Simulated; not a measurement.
# NaErS2 (R-3m): single point with PBE

Aim: the single point of NaErS2 with PBE.

Program: an electronic-structure code. These are calculated values, not measurements. Logs are shortened: lines on timing, memory, paths and dates and some standing lists are left out, and cuts for length are marked.

### 1 The crystal as given

It takes space group R-3m (No. 166, trigonal). Conventional cell: a = 3.933 Å, b = 3.933 Å, c = 19.800 Å, α = 90.00°, β = 90.00°, γ = 120.00°. Er (site symmetry -3m) has 6 S at 2.72 Å as nearest neighbours. Around S (site symmetry 3m) lie 3 Er at 2.72 Å and 3 Na at 2.90 Å. Na (site symmetry -3m) has 6 S at 2.90 Å as nearest neighbours.

### 2 Single point, PBE, collinear spin, ferromagnetic start

Contents of input.yaml:

```yaml
crystal:
  lattice:
    - [1.96655, 1.1353881719, 6.6001]
    - [-1.96655, 1.1353881719, 6.6001]
    - [0.0, -2.2707763437, 6.6001]
  atoms:
    - { symbol: Er, position: [0.0, 0.0, 0.0], spin: 3.0 }
    - { symbol: S, position: [0.74259, 0.74259, 0.74259] }
    - { symbol: S, position: [0.25741, 0.25741, 0.25741] }
    - { symbol: Na, position: [0.5, 0.5, 0.5] }
hamiltonian:
  xc: pbe
  pseudopotentials: { kind: paw }
magnetization:
  spin_polarized: true
kpoints:
  mp_grid: { grid: [8, 8, 8] }
scf:
  occupations: { method: gaussian, width: 0.011 }
output:
  forces: true
  stress: true
  eigenvalues: true
```

Potentials or basis: built-in PAW.

Run with:

```bash
$ dft run input.yaml --threads 2 --pin off --max-ram 5632MiB --backend cpu --events-out ev --progress --plain --runs-dir out
```

Log:

```text
Warning: where this run starts from atoms, the 4f shell of Er (site 0, from 0) starts with a moment of 2.52 μB, by Hund's first rule and in the place of the 3.00 μB that the deck gives it, the electrons of either spin spread evenly over its orbitals. The first iterations hold it so, then one of them chooses the order of the orbitals in the run's own bands; that SCF has its whole band count from the start. To start from spheres of the given moment, with no order chosen, type scf.initial_density.shell_occupations: []
Warning: RAYON_NUM_THREADS=2 ignored (pool sized by the plan → 2); use --threads N
basis.fft_grid_basis auto: the FFT boxes are laid along the combinations [[1, 0, -1], [0, 1, -1], [0, 0, 1]] of the cell's own vectors, 3.933, 3.933 and 6.980 Å long. The dense box has 27×27×48 points. Along the cell's own vectors, as sized, it would have 48×48×48, 3.16 times as many. Of the 12 symmetry operations that the crystal satisfies within crystal.symmetry.tolerance (time reversal apart; of a slab, those that keep its plane) the dense box along the cell's own vectors carries 12, and the one as laid loses 8 of those. basis.fft_grid_basis: typed keeps the cell's own vectors: state it where this run's energies or levels are differenced outside the engine with another run's, or held beside a run that keeps those vectors.
Engine: dft, x86_64-unknown-linux-gnu
Pseudopotentials: kind: paw
Pseudopotential: Er, paw, valence charge 22, recommended cutoff 420 eV (normal), Er.paw
Pseudopotential: S, paw, valence charge 6, recommended cutoff 420 eV (normal), S.paw
Pseudopotential: Na, paw, valence charge 9, recommended cutoff 420 eV (normal), Na.paw
Functional definition: PBE
  parameter kappa = 0.804
  parameter beta = 0.06672455060314922
  exchange = pbe_x(kappa = kappa, mu = beta*pi^2/3)
  correlation = pbe_c(beta = beta)
Crystal: 4 atoms, lattice volume = 88.420 Å³
Basis set: ecut = 420 eV, 1739 PW (Γ), FFT grids on a1−a3, a2−a3, a3, exchange–correlation on 54×54×96 points (8 copies of the dense FFT grid, shifted against one another)
Bands: 28, of which v1, the nominal top of the filled ones, is band 22 counted from 1 (21 counted from 0)
Symmetry: 12 space group operations
Space group: R-3m (ITA 166), of the structure as read, at distance tolerance 4.5e-5 Å
Magnetic group: BNS 166.97 (UNI 1327), of the structure as read, at distance tolerance 4.5e-5 Å
k-points: 65 of 512
Non-local potential: Er, projectors of the file, l = 0: 3, l = 1: 2, l = 2: 2, l = 3: 3
Non-local potential: S, projectors of the file, l = 0: 2, l = 1: 2, l = 2: 2
Non-local potential: Na, projectors of the file, l = 0: 3, l = 1: 2, l = 2: 1
PAW form: soft (Blöchl's): semilocal exchange-correlation on the pseudo side does not see the compensation charge
PAW one-centre angular grid: Er, 590 points (default); XC on 64 Gauss nodes
PAW one-centre angular grid: S, 110 points (default); XC on 64 Gauss nodes
PAW one-centre angular grid: Na, 110 points (default); XC on 64 Gauss nodes
Initial density: superposition of atomic densities (chi_scale 0.1, normalization cell, long waves kept (reshape's long-wave potential 0.02 eV rms))
Initial wavefunctions: pseudopotential atomic-orbital guess
Functional: x = pbe(κ = 0.804, μ = 0.2195149727645171), c = pbe(β = 0.06672455060314922)
SCF iter   1: F=—  HF=-15386.712928 eV  |F-HF|=—  |Δ(HF+E_count)|=         —  Δρ=2.38e-2 (↑2.37e-2 ↓2.38e-2)  dr2=3.38e0  dr2_m=1.32e-2  M=2.813 μB ∫|m|=2.813 μB  β_m=0.30  ethr=3.10e-3  ⟨swp⟩=6.0  Hψ=15103  notcnv=0
preconditioner: auto → Kerker (q_TF=auto, 2.419 Å⁻¹)  [metal: Δε(μ)=0.002 eV  Ē_g=13.511 eV  σ=0.011 eV  W_gap=0.09  n_scr=22 (ndim 8)  ℏωp=24.7 eV  f_vac=0.000  D(μ)=3.20/eV (n_scr^D=28)]
spin=Collinear: Kerker preconditioning applied to the charge; magnetization (m = ρ↑ − ρ↓) channel mixes plain (no charge-response kernel on spin).
SCF iter   2: F=—  HF=-15384.231506 eV  |F-HF|=—  |Δ(HF+E_count)|=    2.48e0  Δρ=1.53e-2 (↑1.53e-2 ↓1.39e-2)  dr2=1.43e0  dr2_m=1.62e-2  M=2.891 μB ∫|m|=2.891 μB  β_m=0.44  ethr=3.10e-3  ⟨swp⟩=3.0  Hψ=6731  notcnv=0  defer=190
SCF iter   3: F=—  HF=-15383.963979 eV  |F-HF|=—  |Δ(HF+E_count)|=   2.68e-1  Δρ=8.87e-3 (↑8.87e-3 ↓6.72e-3)  dr2=4.96e-1  dr2_m=6.62e-3  M=2.946 μB ∫|m|=2.947 μB  β_m=0.44  ethr=3.10e-3  ⟨swp⟩=2.6  Hψ=6441  notcnv=0  defer=201
SCF iter   4: F=—  HF=-15384.134647 eV  |F-HF|=—  |Δ(HF+E_count)|=   1.71e-1  Δρ=7.88e-3 (↑3.30e-3 ↓7.88e-3)  dr2=1.01e-1  dr2_m=9.10e-3  M=3.000 μB ∫|m|=3.006 μB  β_m=0.72  ethr=1.15e-3  ⟨swp⟩=3.0  Hψ=7133  notcnv=0  defer=201
SCF iter   5: F=—  HF=-15384.048114 eV  |F-HF|=—  |Δ(HF+E_count)|=         —  Δρ=4.33e-3 (↑1.38e-3 ↓4.33e-3)  dr2=2.13e-2  dr2_m=4.42e-3  M=3.000 μB ∫|m|=3.009 μB  β_m=0.72  ethr=2.36e-4  ⟨swp⟩=3.1  Hψ=8601  notcnv=0  defer=179
[... 29 lines left out ...]
SCF iter   7: F=—  HF=-15384.029183 eV  |F-HF|=—  |Δ(HF+E_count)|=         —  Δρ=1.48e-2 (↑5.48e-4 ↓1.48e-2)  dr2=8.40e-2  dr2_m=4.35e-2  M=3.000 μB ∫|m|=3.014 μB  β_m=0.86  ethr=1.09e-5  ⟨swp⟩=3.0  Hψ=18933  notcnv=0  defer=477
Mixer restart at iter 7: flushing history
iteration 7: the lowest order of the open f orbitals that was found in this iteration's bands is taken; the next order that was found lies 1 meV over it there
SCF iter   8: F=—  HF=-15384.736256 eV  |F-HF|=—  |Δ(HF+E_count)|=         —  Δρ=3.80e-3 (↑3.80e-3 ↓2.42e-3)  dr2=1.34e-2  dr2_m=1.97e-3  M=3.000 μB ∫|m|=3.010 μB  β_m=0.86  ethr=1.09e-5  ⟨swp⟩=4.3  Hψ=26483  notcnv=0  defer=477
Mixer restart at iter 8: flushing history
SCF iter   9: F=—  HF=-15384.818161 eV  |F-HF|=—  |Δ(HF+E_count)|=         —  Δρ=1.08e-2 (↑5.46e-3 ↓1.08e-2)  dr2=2.04e-1  dr2_m=6.34e-3  M=3.000 μB ∫|m|=3.010 μB  β_m=0.86  ethr=1.09e-5  ⟨swp⟩=6.1  Hψ=32669  notcnv=0  defer=573
Mixer restart at iter 9: flushing history
SCF iter  10: F=—  HF=-15385.137429 eV  |F-HF|=—  |Δ(HF+E_count)|=   3.19e-1  Δρ=1.43e-2 (↑1.05e-2 ↓1.43e-2)  dr2=3.78e-1  dr2_m=4.07e-3  M=2.999 μB ∫|m|=3.005 μB  β_m=0.59  ethr=1.09e-5  ⟨swp⟩=5.5  Hψ=33117  notcnv=0  defer=617  recentre
SCF iter  11: F=—  HF=-15384.730411 eV  |F-HF|=—  |Δ(HF+E_count)|=   4.07e-1  Δρ=2.51e-3 (↑4.22e-4 ↓2.51e-3)  dr2=1.03e-2  dr2_m=1.05e-3  M=3.000 μB ∫|m|=3.008 μB  β_m=0.79  ethr=1.09e-5  ⟨swp⟩=5.3  Hψ=32898  notcnv=0  defer=485
SCF iter  12: F=—  HF=-15384.732323 eV  |F-HF|=—  |Δ(HF+E_count)|=   1.91e-3  Δρ=6.89e-4 (↑6.89e-4 ↓1.87e-4)  dr2=3.71e-4  dr2_m=1.17e-4  M=3.000 μB ∫|m|=3.006 μB  β_m=0.73  ethr=1.09e-5  ⟨swp⟩=3.5  Hψ=19837  notcnv=0  defer=615
SCF iter  13: F=—  HF=-15384.732162 eV  |F-HF|=—  |Δ(HF+E_count)|=   1.62e-4  Δρ=1.61e-4 (↑1.42e-4 ↓1.61e-4)  dr2=8.84e-5  dr2_m=1.19e-5  M=3.000 μB ∫|m|=3.006 μB  β_m=0.87  ethr=8.64e-7  ⟨swp⟩=2.5  Hψ=14299  notcnv=0  defer=615
SCF iter  14: F=—  HF=-15384.732247 eV  |F-HF|=—  |Δ(HF+E_count)|=   8.59e-5  Δρ=7.27e-5 (↑7.27e-5 ↓6.04e-5)  dr2=1.56e-5  dr2_m=1.79e-7  M=3.000 μB ∫|m|=3.007 μB  β_m=0.93  ethr=2.06e-7  ⟨swp⟩=2.1  Hψ=15042  notcnv=0  defer=615
SCF iter  15: F=—  HF=-15384.732246 eV  |F-HF|=—  |Δ(HF+E_count)|=   1.32e-6  Δρ=2.31e-5 (↑1.72e-5 ↓2.31e-5)  dr2=1.64e-6  dr2_m=2.30e-7  M=3.000 μB ∫|m|=3.007 μB  β_m=0.91  ethr=3.62e-8  ⟨swp⟩=2.0  Hψ=15011  notcnv=0  defer=615
SCF iter  16: F=—  HF=-15385.629341 eV  |F-HF|=—  |Δ(HF+E_count)|=         —  Δρ=1.61e-2 (↑7.48e-5 ↓1.61e-2)  dr2=2.94e-2  dr2_m=5.28e-2  M=3.000 μB ∫|m|=3.015 μB  β_m=1.00  ethr=3.82e-9  ⟨swp⟩=2.1  Hψ=13227  notcnv=0  defer=615
Mixer restart at iter 16: flushing history
SCF iter  17: F=—  HF=-15384.598630 eV  |F-HF|=—  |Δ(HF+E_count)|=    1.03e0  Δρ=1.43e-3 (↑6.93e-4 ↓1.43e-3)  dr2=1.79e-3  dr2_m=3.41e-4  M=3.000 μB ∫|m|=3.014 μB  β_m=0.91  ethr=1.16e-4  ⟨swp⟩=3.2  Hψ=15532  notcnv=0  defer=615
SCF iter  18: F=—  HF=-15384.600467 eV  |F-HF|=—  |Δ(HF+E_count)|=   1.84e-3  Δρ=6.40e-4 (↑5.02e-4 ↓6.40e-4)  dr2=4.20e-4  dr2_m=5.60e-5  M=3.000 μB ∫|m|=3.014 μB  β_m=0.94  ethr=4.16e-6  ⟨swp⟩=3.1  Hψ=19448  notcnv=0  defer=513
SCF iter  19: F=—  HF=-15384.601442 eV  |F-HF|=—  |Δ(HF+E_count)|=         —  Δρ=1.04e-3 (↑5.70e-4 ↓1.04e-3)  dr2=2.00e-3  dr2_m=5.47e-5  M=3.000 μB ∫|m|=3.014 μB  ethr=9.76e-7  ⟨swp⟩=3.0  Hψ=20726  notcnv=0  defer=512
Mixer restart at iter 19: flushing history
SCF iter  20: F=—  HF=-15384.732247 eV  |F-HF|=—  |Δ(HF+E_count)|=         —  Δρ=2.37e-5 (↑6.17e-6 ↓2.37e-5)  dr2=5.66e-7  dr2_m=1.02e-7  M=3.000 μB ∫|m|=3.007 μB  β_m=0.94  ethr=3.82e-9  ⟨swp⟩=6.8  Hψ=33821  notcnv=0  defer=507
SCF iter  21: F=—  HF=-15384.732247 eV  |F-HF|=—  |Δ(HF+E_count)|=   4.27e-7  Δρ=3.51e-5 (↑1.15e-5 ↓3.51e-5)  dr2=1.68e-6  dr2_m=1.35e-7  M=3.000 μB ∫|m|=3.007 μB  β_m=0.71  ethr=1.32e-9  ⟨swp⟩=2.3  Hψ=17055  notcnv=0  defer=507
SCF iter  22: F=—  HF=-15384.732247 eV  |F-HF|=—  |Δ(HF+E_count)|=   1.41e-7  Δρ=1.43e-5 (↑4.01e-6 ↓1.43e-5)  dr2=3.64e-7  dr2_m=4.68e-8  M=3.000 μB ∫|m|=3.007 μB  β_m=0.72  ethr=1.32e-9  ⟨swp⟩=2.4  Hψ=14733  notcnv=0  defer=507
SCF iter  23: F=—  HF=-15384.732247 eV  |F-HF|=—  |Δ(HF+E_count)|=   7.75e-8  Δρ=1.61e-5 (↑3.52e-6 ↓1.61e-5)  dr2=5.02e-7  dr2_m=3.96e-8  M=3.000 μB ∫|m|=3.007 μB  β_m=0.86  ethr=8.47e-10  ⟨swp⟩=2.0  Hψ=10678  notcnv=0  defer=507
SCF iter  24: F=—  HF=-15384.732247 eV  |F-HF|=—  |Δ(HF+E_count)|=   3.72e-7  Δρ=1.82e-5 (↑3.46e-6 ↓1.82e-5)  dr2=1.38e-7  dr2_m=5.74e-8  M=3.000 μB ∫|m|=3.007 μB  β_m=0.93  ethr=8.47e-10  ⟨swp⟩=3.0  Hψ=16878  notcnv=0  defer=507
SCF iter  25: F=—  HF=-15384.732247 eV  |F-HF|=—  |Δ(HF+E_count)|=   4.63e-7  Δρ=8.08e-6 (↑1.08e-6 ↓8.08e-6)  dr2=3.10e-8  dr2_m=1.22e-8  M=3.000 μB ∫|m|=3.007 μB  β_m=0.97  ethr=3.20e-10  ⟨swp⟩=2.0  Hψ=14558  notcnv=0  defer=507
SCF iter  26: F=—  HF=-15384.732247 eV  |F-HF|=—  |Δ(HF+E_count)|=   9.95e-8  Δρ=2.94e-6 (↑3.08e-7 ↓2.94e-6)  dr2=5.19e-9  dr2_m=1.62e-9  M=3.000 μB ∫|m|=3.007 μB  β_m=0.98  ethr=7.21e-11  ⟨swp⟩=2.2  Hψ=14640  notcnv=0  defer=507
SCF iter  27: F=-15384.732247 eV  HF=-15384.732247 eV  |F-HF|=3.92e-8  |Δ(HF+E_count)|=   2.36e-8  Δρ=6.24e-6 (↑2.42e-7 ↓6.24e-6)  dr2=3.36e-8  dr2_m=7.72e-9  M=3.000 μB ∫|m|=3.007 μB  ethr=1.21e-11  ⟨swp⟩=7.2  Hψ=38199  notcnv=0
SCF 2 converged in 27 iterations: F = -15384.732247 eV  dr2 = 3.36e-8
SCF converged after 27 iterations
Magnetization: 3.0000 μB (23.0000 up, 20.0000 down)
Absolute magnetization: 3.0018 μB (∫|ρ↑−ρ↓|, with the PAW one-centre terms)
Spin contamination: 0.0027 ħ² per cell (⟨S²⟩ above its minimum at these occupations)
Per-site moments (μB) at R_I (Å): [(2.810072710365676, 1.123360308295046), (0.06239661747029615, 1.1233603082950465), (0.062396617470296345, 1.123360308295046), (0.002253250838595384, 1.1944506160679078)]
Free energy (F): -15384.732247 eV
Harris-Foulkes:  -15384.732247 eV  (|F-HF|=3.92e-8)
Internal energy: -15384.732247 eV  (E = F + TS)
E sigma→0 (E₀):  -15384.732247 eV
Fermi energy:    7.013933 eV
--- Per-component energies (eV) ---
  E_band       = -261.724130
  E_kinetic    = 720.923519
  E_local      = -6879.734373  (includes V_loc(G=0)·N_el)
  E_nonlocal   = 824.496921
  E_hartree    = 2849.715103
  E_xc         = -434.441770
  E_vxc        = -460.778837  (∫ρ·V_xc dr)
  E_paw        = -8581.799900  (= ΣΔE_a)
  E_vpaw       = -166.045575  (= ΣTr[D̂ρ^β])
  E_aug_tail   = -0.000028  (compensation charges beyond the density's cutoff)
  E_ewald      = -3883.891720
  E_smearing   = -0.000000  (= −TS)
  E_closure    = 0.000000  (closes the sum)
  Σ components = -15384.732247   (vs F -15384.732247, Δ=0.00e0)
--- Forces (eV/Å), atoms counted from 1 ---
  atom   1  Er     0.00000000     0.00000000    -0.00000000
  atom   2  S     -0.02826578    -0.01631926    -0.01216405
  atom   3  S      0.02826578     0.01631926     0.01216405
  atom   4  Na     0.00000000     0.00000000     0.00000000
  max |Σ_I F_I| component: 6.94e-18 eV/Å
--- Stress (GPa, compression-positive) ---
        1.522649       0.172461      -0.174464
        0.172461       1.323508      -0.100727
       -0.174849      -0.100949       1.033424
  P = ⅓ Tr σ = 1.2932 GPa (12.932 kbar)
--- Band table (eV; the first three rows and the last of 300) ---
  k-point 0 ↑: bands = ["-43.6466", "-42.3089", "-16.2409", "-16.1232", "-16.0892", "-15.5658", "-15.5633", "-15.5616", "-4.9719", "-3.9690", "3.2907", "3.4658", "3.5275", "3.5797", "4.4170", "4.4329", "4.5012", "4.5177", "5.1677", "5.1754", "6.7241", "6.8722", "6.9061", "10.7015", "10.7088", "10.8256", "11.0593", "12.3453"]
  k-point 1 ↑: bands = ["-43.6465", "-42.3079", "-16.2331", "-16.1513", "-16.0997", "-15.5655", "-15.5652", "-15.5632", "-4.8488", "-3.9908", "3.4637", "3.4719", "3.5250", "3.5865", "4.4203", "4.4352", "4.4773", "4.5172", "4.9534", "5.2297", "6.1986", "6.6955", "6.7384", "10.5246", "11.0529", "11.1553", "11.5510", "12.2993"]
  k-point 2 ↑: bands = ["-43.6463", "-42.3056", "-16.2265", "-16.2121", "-16.1182", "-15.5722", "-15.5651", "-15.5646", "-4.5493", "-4.0289", "3.4728", "3.5194", "3.6010", "3.8566", "4.4089", "4.4328", "4.4584", "4.5379", "4.6643", "5.0758", "5.3073", "6.3694", "6.4342", "10.1453", "11.5896", "11.7881", "12.3040", "13.1814"]
  k-point 149 ↓: bands = ["-43.6459", "-41.0737", "-15.5681", "-15.5625", "-15.5611", "-15.3977", "-15.2493", "-15.2129", "-4.7374", "-4.0729", "4.2355", "4.9689", "5.3220", "5.3236", "5.6619", "5.7176", "5.7858", "5.9840", "6.4908", "6.7274", "7.2906", "7.4953", "7.6224", "10.9003", "10.9844", "10.9907", "12.6306", "13.3032"]
```

Run time: 56 s. Hardware: 2 threads of Intel Xeon 6975P-C (Granite Rapids), shared host; peak memory 0.98 GiB.

Results:

- Free energy: -15384.7322 eV
- Pressure: 1.3 GPa
- Band gap on the k mesh: 0.22 eV, indirect (least direct gap 0.47 eV)
- Net moment: 3.00 μB per cell
- Absolute moment: 3.00 μB per cell
- Site moments: Er +2.81; S +0.06; Na +0.00 μB

Caveat: the magnetic or orbital state may not be the lowest; spin-orbit coupling is left out, which moves the levels of the heavy elements; without U or exact exchange the f levels are misplaced, which can close gaps and shift moments and volumes.
